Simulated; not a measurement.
Runs of the program on TaW. It takes space group Cmmm (No. 65, orthorhombic). Conventional cell: a = 3.228 Å, b = 4.614 Å, c = 4.521 Å, α = 90.00°, β = 90.00°, γ = 90.00°. Around W (site symmetry mmm) lie 4 Ta at 2.78 Å and 4 W at 2.82 Å. Ta (site symmetry mmm) is surrounded by 4 W at 2.78 Å and 4 Ta at 2.82 Å. The cell comes from a database or a generator and needn't be the stable form of this composition.

```csv
task,level,spin,cell,points for each segment of the path,gap on the mesh (eV),pressure (GPa),relaxed volume (Å³/atom)
relaxation of cell and atoms,PBEsol+D4,off,relaxed,-,none,0.0,16.34
relaxation of cell and atoms,PBEsol,off,relaxed,-,none,0.0,16.51
relaxation of cell and atoms,PBEsol+D3(BJ)-ATM,off,relaxed,-,none,0.0,(a)
band structure,PBEsol,"SOC, no magnetisation",as given,14,none,-4.9,-
relaxation of cell and atoms,PBEsol+D3(BJ),off,relaxed,-,none,0.0,(b)
```

Alike in all rows: potentials or basis built-in PAW; k mesh 10 × 10 × 6; cutoff (eV) 420; smearing fermi-dirac 0.05 eV.

Fill in the values left out.

(a) 16.15; (b) 16.06.

Caveats: the PAW data sets come from PBE, with cores solved anew for the run's functional, which leaves a small shift of forces and pressure; the plane-wave basis is chosen anew once the cell has moved, so the energies of steps on either side of that aren't comparable (some runs); pairwise dispersion overbinds metals, which lowers pressure and volume (some runs).

A k mesh can miss the band edges, and rows without SOC leave out spin-orbit coupling on Ta, W.

A gap of «none» marks a metal or a gap under the smearing width.

Time and hardware: 5 timed runs behind this (inputs of 2 atoms) took 35 to 62 s of wall time each (median 47 s), on 2 threads of AMD EPYC (Zen 3). Among them: PBEsol+D4 cell relaxation, 35 s; PBEsol cell relaxation, 35 s; PBEsol+D3(BJ) cell relaxation, 47 s; PBEsol band structure with spin-orbit coupling, 62 s. This isn't a like-for-like benchmark. The hosts were shared, and the program was a development build.
